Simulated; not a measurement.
# Li3Sb (Fm-3m): equation of state

How stiff is Li3Sb (Fm-3m)? Energies and pressures are computed at volumes on both sides of the relaxed cell and fitted.

Method: DFT PBE, scalar-relativistic, plane waves, PAW.

## Step 1: The system as given

The structure is cubic, space group Fm-3m (No. 225). The conventional cell has a = 6.550 Å, b = 6.550 Å, c = 6.550 Å, α = 90.00°, β = 90.00°, γ = 90.00°. Around Li (site symmetry m-3m) lie 8 Li at 2.84 Å. Li (site symmetry -43m) has 4 Li at 2.84 Å and 4 Sb at 2.84 Å in its first shell of neighbours. Sb (site symmetry m-3m) is surrounded by 8 Li at 2.84 Å.

Coordinates:

```cif
data_structure
_symmetry_space_group_name_H-M 'P 1'
_symmetry_Int_Tables_number 1
_cell_length_a 4.6316
_cell_length_b 4.6316
_cell_length_c 4.6316
_cell_angle_alpha 60.000
_cell_angle_beta 60.000
_cell_angle_gamma 60.000
_cell_volume 70.26
loop_
_atom_site_label
_atom_site_type_symbol
_atom_site_fract_x
_atom_site_fract_y
_atom_site_fract_z
_atom_site_occupancy
Li1 Li 0.50000 0.50000 0.50000 1
Li2 Li 0.25000 0.25000 0.25000 1
Li3 Li 0.75000 0.75000 0.75000 1
Sb1 Sb 0.00000 0.00000 0.00000 1
```

An earlier run at PBE left this cell at 17.564 Å³/atom and 0.00 GPa (10×10×10 mesh).

Volume factors to run: 0.980, 1.020, 0.960, 1.040.

## Step 2: Scaling the volume by 0.980

The input, input.yaml:

```yaml
crystal:
  lattice:
    - [0.0, 3.2530681794, 3.2530681794]
    - [3.2530681794, 0.0, 3.2530681794]
    - [3.2530681794, 3.2530681794, 0.0]
  atoms:
    - { symbol: Li, position: [0.5, 0.5, 0.5] }
    - { symbol: Li, position: [0.25, 0.25, 0.25] }
    - { symbol: Li, position: [0.75, 0.75, 0.75] }
    - { symbol: Sb, position: [0.0, 0.0, 0.0] }
basis:
  ecutwfc: 420
  ecutrho_ratio: 4
kpoints:
  mp_grid: { grid: [10, 10, 10] }
hamiltonian:
  xc: pbe
scf:
  occupations: { method: gaussian, width: 0.05 }
output:
  forces: true
  stress: true
  eigenvalues: true
```

Started as:

```console
dft run input.yaml --threads 2 --pin off --max-ram 2662MiB --backend cpu --events-out ev --progress --plain --runs-dir out
```

What it wrote, shortened:

```text
Warning: RAYON_NUM_THREADS=2 ignored (pool sized by the plan → 2); use --threads N
[...]
Pseudopotentials: kind: paw
Pseudopotential: Li, paw, valence charge 3, recommended cutoff 420 eV (normal), Li.paw
Pseudopotential: Sb, paw, valence charge 15, recommended cutoff 420 eV (normal), Sb.paw
Functional definition: PBE
[...]
Crystal: 4 atoms, lattice volume = 68.851 Å³
Basis set: ecut = 420 eV, 1363 PW (Γ), exchange–correlation on 64×64×64 points (8 copies of the dense FFT grid, shifted against one another)
Bands: 16, of which v1, the nominal top of the filled ones, is band 12 counted from 1 (11 counted from 0)
Symmetry: 48 space group operations
Space group: Fm-3m (ITA 225), of the structure as read, at distance tolerance 4.1e-5 Å
k-points: 47 of 1000
[...]
SCF iter   1: F=—  HF=-7101.124841 eV  |F-HF|=—  |Δ(HF+E_count)|=         —  Δρ=2.66e-3  dr2=1.12e-2  ethr=1.77e-3  ⟨swp⟩=6.1  Hψ=3882  notcnv=0
[...]
SCF iter   6: F=-7101.120014 eV  HF=-7101.120014 eV  |F-HF|=6.32e-8  |Δ(HF+E_count)|=   3.17e-6  Δρ=6.22e-6  dr2=5.61e-8  ethr=4.17e-10  ⟨swp⟩=4.3  Hψ=3080  notcnv=0
[...]
SCF converged after 6 iterations
Free energy (F): -7101.120014 eV
[...]
E sigma→0 (E₀):  -7101.120014 eV
Fermi energy:    6.094666 eV
[...]
--- Forces (eV/Å), atoms counted from 1 ---
  atom   1  Li     0.00000000     0.00000000     0.00000000
  atom   2  Li     0.00000000    -0.00000000     0.00000000
  atom   3  Li     0.00000000     0.00000000    -0.00000000
  atom   4  Sb    -0.00000000     0.00000000     0.00000000
[...]
--- Stress (GPa, compression-positive) ---
        0.680067       0.000000       0.000000
        0.000000       0.680067      -0.000000
        0.000000      -0.000000       0.680067
  P = ⅓ Tr σ = 0.6801 GPa (6.801 kbar)
--- Band table (eV; the first three rows and the last of 47) ---
  k-point 0: bands = ["-41.1631", "-40.2970", "-40.2876", "-22.1634", "-22.1634", "-22.1634", "-22.1512", "-22.1512", "-3.6412", "5.7289", "5.7289", "5.7289", "8.1441", "8.7131", "8.7131", "8.7131"]
[...]
```

Wall time 1.8 s (2 threads of Arm Neoverse V2, shared host); peak memory 0.35 GiB.

Read off: volume 17.213 Å³/atom, pressure 0.68 GPa, mesh gap 0.73 eV.

## Step 3: Volume × 1.020

input.yaml, as its differences from that of step 2:

```diff
@@ -2,5 +2,5 @@
   lattice:
-    - [0.0, 3.2530681794, 3.2530681794]
-    - [3.2530681794, 0.0, 3.2530681794]
-    - [3.2530681794, 3.2530681794, 0.0]
+    - [0.0, 3.2967387352, 3.2967387352]
+    - [3.2967387352, 0.0, 3.2967387352]
+    - [3.2967387352, 3.2967387352, 0.0]
   atoms:
```

Started as:

```console
dft run input.yaml --threads 2 --pin off --max-ram 2662MiB --backend cpu --events-out ev --progress --plain --runs-dir out
```

What it wrote, shortened:

```text
Warning: RAYON_NUM_THREADS=2 ignored (pool sized by the plan → 2); use --threads N
[...]
Pseudopotentials: kind: paw
Pseudopotential: Li, paw, valence charge 3, recommended cutoff 420 eV (normal), Li.paw
Pseudopotential: Sb, paw, valence charge 15, recommended cutoff 420 eV (normal), Sb.paw
Functional definition: PBE
[...]
Crystal: 4 atoms, lattice volume = 71.661 Å³
Basis set: ecut = 420 eV, 1411 PW (Γ), exchange–correlation on 64×64×64 points (8 copies of the dense FFT grid, shifted against one another)
Bands: 16, of which v1, the nominal top of the filled ones, is band 12 counted from 1 (11 counted from 0)
Symmetry: 48 space group operations
Space group: Fm-3m (ITA 225), of the structure as read, at distance tolerance 4.2e-5 Å
k-points: 47 of 1000
[...]
SCF iter   1: F=—  HF=-7101.124627 eV  |F-HF|=—  |Δ(HF+E_count)|=         —  Δρ=2.50e-3  dr2=1.04e-2  ethr=1.77e-3  ⟨swp⟩=6.1  Hψ=3858  notcnv=0
[...]
SCF iter   6: F=-7101.120180 eV  HF=-7101.120180 eV  |F-HF|=8.60e-8  |Δ(HF+E_count)|=   2.67e-6  Δρ=7.34e-6  dr2=7.54e-8  ethr=4.17e-10  ⟨swp⟩=4.3  Hψ=3183  notcnv=0
[...]
SCF converged after 6 iterations
Free energy (F): -7101.120180 eV
[...]
E sigma→0 (E₀):  -7101.120180 eV
Fermi energy:    5.729193 eV
[...]
--- Forces (eV/Å), atoms counted from 1 ---
  atom   1  Li     0.00000000     0.00000000    -0.00000000
  atom   2  Li    -0.00000000     0.00000000    -0.00000000
  atom   3  Li    -0.00000000     0.00000000     0.00000000
  atom   4  Sb    -0.00000000     0.00000000    -0.00000000
[...]
--- Stress (GPa, compression-positive) ---
       -0.619207       0.000000       0.000000
       -0.000000      -0.619207      -0.000000
        0.000000      -0.000000      -0.619207
  P = ⅓ Tr σ = -0.6192 GPa (-6.192 kbar)
--- Band table (eV; the first three rows and the last of 47) ---
  k-point 0: bands = ["-41.5661", "-40.6904", "-40.6825", "-22.4888", "-22.4888", "-22.4888", "-22.4778", "-22.4778", "-3.8539", "5.3739", "5.3739", "5.3739", "7.5419", "8.3628", "8.3628", "8.3628"]
[...]
```

Wall time 1.8 s (2 threads of Arm Neoverse V2, shared host); peak memory 0.35 GiB.

Result: volume 17.915 Å³/atom, pressure -0.62 GPa, mesh gap 0.71 eV.

## Step 4: At 0.960 of the relaxed volume

input.yaml, as its differences from that of step 3:

```diff
@@ -2,5 +2,5 @@
   lattice:
-    - [0.0, 3.2967387352, 3.2967387352]
-    - [3.2967387352, 0.0, 3.2967387352]
-    - [3.2967387352, 3.2967387352, 0.0]
+    - [0.0, 3.2307861912, 3.2307861912]
+    - [3.2307861912, 0.0, 3.2307861912]
+    - [3.2307861912, 3.2307861912, 0.0]
   atoms:
```

Started as:

```console
dft run input.yaml --threads 2 --pin off --max-ram 2662MiB --backend cpu --events-out ev --progress --plain --runs-dir out
```

What it wrote, shortened:

```text
Warning: RAYON_NUM_THREADS=2 ignored (pool sized by the plan → 2); use --threads N
[...]
Pseudopotentials: kind: paw
Pseudopotential: Li, paw, valence charge 3, recommended cutoff 420 eV (normal), Li.paw
Pseudopotential: Sb, paw, valence charge 15, recommended cutoff 420 eV (normal), Sb.paw
Functional definition: PBE
[...]
Crystal: 4 atoms, lattice volume = 67.446 Å³
Basis set: ecut = 420 eV, 1363 PW (Γ), exchange–correlation on 64×64×64 points (8 copies of the dense FFT grid, shifted against one another)
Bands: 16, of which v1, the nominal top of the filled ones, is band 12 counted from 1 (11 counted from 0)
Symmetry: 48 space group operations
Space group: Fm-3m (ITA 225), of the structure as read, at distance tolerance 4.1e-5 Å
k-points: 47 of 1000
[...]
SCF iter   1: F=—  HF=-7101.115784 eV  |F-HF|=—  |Δ(HF+E_count)|=         —  Δρ=2.72e-3  dr2=1.14e-2  ethr=1.77e-3  ⟨swp⟩=6.1  Hψ=3858  notcnv=0
[...]
SCF iter   6: F=-7101.110808 eV  HF=-7101.110808 eV  |F-HF|=5.74e-8  |Δ(HF+E_count)|=   3.05e-6  Δρ=6.05e-6  dr2=5.03e-8  ethr=4.17e-10  ⟨swp⟩=4.3  Hψ=3090  notcnv=0
[...]
SCF converged after 6 iterations
Free energy (F): -7101.110808 eV
[...]
E sigma→0 (E₀):  -7101.110808 eV
Fermi energy:    6.289058 eV
[...]
--- Forces (eV/Å), atoms counted from 1 ---
  atom   1  Li     0.00000000     0.00000000     0.00000000
  atom   2  Li    -0.00000000     0.00000000     0.00000000
  atom   3  Li    -0.00000000    -0.00000000    -0.00000000
  atom   4  Sb    -0.00000000     0.00000000    -0.00000000
[...]
--- Stress (GPa, compression-positive) ---
        1.430905       0.000000      -0.000000
        0.000000       1.430905       0.000000
       -0.000000       0.000000       1.430905
  P = ⅓ Tr σ = 1.4309 GPa (14.309 kbar)
--- Band table (eV; the first three rows and the last of 47) ---
  k-point 0: bands = ["-40.9512", "-40.0908", "-40.0805", "-21.9914", "-21.9914", "-21.9914", "-21.9786", "-21.9786", "-3.5282", "5.9178", "5.9178", "5.9178", "8.4657", "8.8985", "8.8985", "8.8985"]
[...]
```

It took 1.6 s on 2 threads of Arm Neoverse V2, shared host; peak memory 0.35 GiB.

Read off: volume 16.861 Å³/atom, pressure 1.43 GPa, gap on the mesh 0.74 eV.

## Step 5: Volume × 1.040

input.yaml, as its differences from that of step 4:

```diff
@@ -2,5 +2,5 @@
   lattice:
-    - [0.0, 3.2307861912, 3.2307861912]
-    - [3.2307861912, 0.0, 3.2307861912]
-    - [3.2307861912, 3.2307861912, 0.0]
+    - [0.0, 3.3181467294, 3.3181467294]
+    - [3.3181467294, 0.0, 3.3181467294]
+    - [3.3181467294, 3.3181467294, 0.0]
   atoms:
@@ -23 +23,5 @@
   eigenvalues: true
+  write_density: true
+  write_potential: true
+  elf: true
+  volumetric_format: npy
```

Started as:

```console
dft run input.yaml --threads 2 --pin off --max-ram 2662MiB --backend cpu --events-out ev --progress --plain --runs-dir out
```

What it wrote:

```text
Warning: RAYON_NUM_THREADS=2 ignored (pool sized by the plan → 2); use --threads N
Engine: dft, aarch64-unknown-linux-gnu
Pseudopotentials: kind: paw
Pseudopotential: Li, paw, valence charge 3, recommended cutoff 420 eV (normal), Li.paw
Pseudopotential: Sb, paw, valence charge 15, recommended cutoff 420 eV (normal), Sb.paw
Functional definition: PBE
  parameter kappa = 0.804
  parameter beta = 0.06672455060314922
  exchange = pbe_x(kappa = kappa, mu = beta*pi^2/3)
  correlation = pbe_c(beta = beta)
Crystal: 4 atoms, lattice volume = 73.066 Å³
Basis set: ecut = 420 eV, 1411 PW (Γ), exchange–correlation on 64×64×64 points (8 copies of the dense FFT grid, shifted against one another)
Bands: 16, of which v1, the nominal top of the filled ones, is band 12 counted from 1 (11 counted from 0)
Symmetry: 48 space group operations
Space group: Fm-3m (ITA 225), of the structure as read, at distance tolerance 4.2e-5 Å
k-points: 47 of 1000
Non-local potential: Li, projectors of the file, l = 0: 3, l = 1: 2, l = 2: 1
Non-local potential: Sb, projectors of the file, l = 0: 2, l = 1: 2, l = 2: 2, l = 3: 2
PAW form: soft (Blöchl's): semilocal exchange-correlation on the pseudo side does not see the compensation charge
PAW one-centre angular grid: Li, 110 points (default); XC on 64 Gauss nodes
PAW one-centre angular grid: Sb, 590 points (default); XC on 64 Gauss nodes
Initial density: superposition of atomic densities (neutral atoms: chi_scale 0, normalization atom), corrected by the library's trained network
Initial wavefunctions: pseudopotential atomic-orbital guess
Functional: x = pbe(κ = 0.804, μ = 0.2195149727645171), c = pbe(β = 0.06672455060314922)
SCF iter   1: F=—  HF=-7101.116450 eV  |F-HF|=—  |Δ(HF+E_count)|=         —  Δρ=2.40e-3  dr2=9.90e-3  ethr=1.77e-3  ⟨swp⟩=6.0  Hψ=3849  notcnv=0
preconditioner: auto → none  [insulator: Δε(μ)=0.642 eV  Ē_g=7.234 eV  σ=0.050 eV  W_gap=1.00  n_scr=14 (ndim 8)  ℏωp=12.3 eV  f_vac=0.000  D(μ)=0.00/eV (n_scr^D=0)  ε∞_Penn≈3.9]
SCF iter   2: F=—  HF=-7101.112196 eV  |F-HF|=—  |Δ(HF+E_count)|=   4.25e-3  Δρ=7.79e-4  dr2=5.71e-4  ethr=4.13e-5  ⟨swp⟩=2.1  Hψ=1451  notcnv=0
SCF iter   3: F=—  HF=-7101.112227 eV  |F-HF|=—  |Δ(HF+E_count)|=   3.08e-5  Δρ=2.47e-4  dr2=3.55e-5  ethr=2.38e-6  ⟨swp⟩=2.0  Hψ=938  notcnv=0
SCF iter   4: F=—  HF=-7101.112281 eV  |F-HF|=—  |Δ(HF+E_count)|=   5.41e-5  Δρ=2.34e-4  dr2=6.91e-5  ethr=1.48e-7  ⟨swp⟩=2.6  Hψ=1203  notcnv=0
SCF iter   5: F=—  HF=-7101.112251 eV  |F-HF|=—  |Δ(HF+E_count)|=   3.08e-5  Δρ=5.94e-5  dr2=5.10e-6  ethr=1.48e-7  ⟨swp⟩=2.0  Hψ=1175  notcnv=0
SCF iter   6: F=-7101.112248 eV  HF=-7101.112248 eV  |F-HF|=9.12e-8  |Δ(HF+E_count)|=   2.37e-6  Δρ=7.53e-6  dr2=7.88e-8  ethr=4.17e-10  ⟨swp⟩=7.0  Hψ=4606  notcnv=0
SCF 1 converged in 6 iterations: F = -7101.112248 eV  dr2 = 7.88e-8
SCF converged after 6 iterations
Free energy (F): -7101.112248 eV
Harris-Foulkes:  -7101.112248 eV  (|F-HF|=9.12e-8)
Internal energy: -7101.112248 eV  (E = F + TS)
E sigma→0 (E₀):  -7101.112248 eV
Fermi energy:    5.557193 eV
--- Per-component energies (eV) ---
  E_band       = -460.491524
  E_kinetic    = 273.197519
  E_local      = -2192.332617  (includes V_loc(G=0)·N_el)
  E_nonlocal   = 263.717720
  E_hartree    = 934.756887
  E_xc         = -170.946258
  E_vxc        = -138.310951  (∫ρ·V_xc dr)
  E_paw        = -4640.397063  (= ΣΔE_a)
  E_vpaw       = -536.292211  (= ΣTr[D̂ρ^β])
  E_aug_tail   = 0.000066  (compensation charges beyond the density's cutoff)
  E_ewald      = -1569.108502
  E_smearing   = -0.000000  (= −TS)
  E_closure    = -0.000000  (closes the sum)
  Σ components = -7101.112248   (vs F -7101.112248, Δ=0.00e0)
--- Forces (eV/Å), atoms counted from 1 ---
  atom   1  Li     0.00000000    -0.00000000    -0.00000000
  atom   2  Li     0.00000000    -0.00000000    -0.00000000
  atom   3  Li     0.00000000     0.00000000     0.00000000
  atom   4  Sb    -0.00000000     0.00000000     0.00000000
  max |Σ_I F_I| component: 3.47e-18 eV/Å
--- Stress (GPa, compression-positive) ---
       -1.180541      -0.000000       0.000000
        0.000000      -1.180541       0.000000
        0.000000      -0.000000      -1.180541
  P = ⅓ Tr σ = -1.1805 GPa (-11.805 kbar)
--- Band table (eV; the first three rows and the last of 47) ---
  k-point 0: bands = ["-41.7578", "-40.8782", "-40.8709", "-22.6429", "-22.6429", "-22.6429", "-22.6324", "-22.6324", "-3.9543", "5.2068", "5.2068", "5.2068", "7.2598", "8.1970", "8.1970", "8.1970"]
  k-point 1: bands = ["-41.7578", "-40.8781", "-40.8711", "-22.6428", "-22.6428", "-22.6428", "-22.6324", "-22.6324", "-3.9048", "4.5126", "5.1178", "5.1178", "7.5171", "8.3642", "8.3642", "8.6797"]
  k-point 2: bands = ["-41.7577", "-40.8776", "-40.8716", "-22.6426", "-22.6426", "-22.6425", "-22.6324", "-22.6324", "-3.7662", "3.3998", "4.9281", "4.9281", "7.5490", "8.3872", "8.3872", "9.7121"]
  k-point 46: bands = ["-41.7574", "-40.8751", "-40.8743", "-22.6420", "-22.6414", "-22.6407", "-22.6327", "-22.6319", "-3.0615", "2.3058", "2.6548", "2.8462", "7.4873", "9.1159", "9.5097", "10.8766"]
```

It took 2.3 s on 2 threads of Arm Neoverse V2, shared host; peak memory 0.35 GiB.

This gives: volume 18.267 Å³/atom, pressure -1.18 GPa, gap on the mesh 0.70 eV.

Axes a, b and c in the maps are those of this run's conventional cell (a, b, c = 6.636, 6.636, 6.636 Å).

Density in a lattice plane of the grid's cell (edges 6.64 and 6.64 Å, at 0.000 of the third edge), which holds Li and Sb.

Ten even steps from ' ' (0.05 e/Å³) to '@' (23.17 e/Å³):
```
++--..                  ..                  ..--
..                                              
                                                
                                                
                                                
                                                
                                                
                        ..                      
..                  ..--++--..                  
==::                ..**@@**..                ::
..                  ..--++--..                  
                        ..                      
                                                
                                                
                                                
                                                
                                                
..                                              
++--..                  ..                  ..--
@@**..                ::==::                ..**
```
Columns run along the first of these edges and rows up along the second, over one cell in 24 and 20 even steps from the bottom left corner. Atoms in the plane (fractional): Li at (0.00, 0.50), Li at (0.50, 0.00), Sb at (0.00, 0.00), Sb at (0.50, 0.50).

ELF in the same plane.

Values, 12 rows by 12 columns:
```
0.10 0.29 0.57 0.62 0.22 0.03 0.40 0.03 0.22 0.62 0.57 0.29
0.47 0.57 0.66 0.40 0.22 0.22 0.19 0.22 0.23 0.40 0.66 0.57
0.68 0.62 0.40 0.24 0.40 0.62 0.68 0.62 0.40 0.24 0.40 0.62
0.19 0.22 0.22 0.40 0.66 0.57 0.47 0.57 0.66 0.40 0.23 0.22
0.40 0.03 0.22 0.62 0.57 0.29 0.10 0.29 0.57 0.62 0.22 0.03
1.00 0.40 0.19 0.68 0.47 0.10 0.00 0.10 0.47 0.68 0.19 0.40
0.40 0.03 0.22 0.62 0.57 0.29 0.10 0.29 0.57 0.62 0.22 0.03
0.19 0.22 0.23 0.40 0.66 0.57 0.47 0.57 0.66 0.40 0.22 0.22
0.68 0.62 0.40 0.24 0.40 0.62 0.68 0.62 0.40 0.24 0.40 0.62
0.47 0.57 0.66 0.40 0.23 0.22 0.19 0.22 0.22 0.40 0.66 0.57
0.10 0.29 0.57 0.62 0.22 0.03 0.40 0.03 0.22 0.62 0.57 0.29
0.00 0.10 0.47 0.68 0.19 0.40 1.00 0.40 0.19 0.68 0.47 0.10
```
Columns run along the first of these edges and rows up along the second, over one cell in 12 and 12 even steps from the bottom left corner. Atoms in the plane (fractional): Li at (0.00, 0.50), Li at (0.50, 0.00), Sb at (0.00, 0.00), Sb at (0.50, 0.50).

Both are smooth fields of the valence electrons: close to the nuclei they are not physical.

The highest ELF values outside the cores: 0.70 on the Li–Sb line, 1.4 Å from Li; 0.70 between the atoms, 1.6 Å from Sb; 0.69 beside Sb, off the lines to its neighbours, 1.5 Å from Sb.

## Step 6: Energy and pressure against volume

Energies have the smearing extrapolated to zero and count from the lowest point.

```
volume (Å³/atom)  energy (meV/atom)  pressure (GPa)  gap (eV)
          16.861               3.03            1.43      0.74
          17.213               0.73            0.68      0.73
          17.564               0.00            0.00      0.72
          17.915               0.69           -0.62      0.71
          18.267               2.67           -1.18      0.70
```

volume (Å³/atom), energy (meV/atom) and a bar:
```
    16.86        3.0 ##############################
    17.21        0.7 #######
    17.56        0.0 
    17.92        0.7 #######
    18.27        2.7 ##########################
```

## Step 7: What came out

```
          quantity           value
                V0  17.563 Å³/atom
                B0          32 GPa
               B0′             3.9
scatter of the fit  0.000 meV/atom
```

The fitted minimum lies at 17.56 Å³/atom, and the bulk modulus is 32 GPa, which is soft. One per cent of compression takes about 0.32 GPa. These are values at 0 K without zero-point motion.
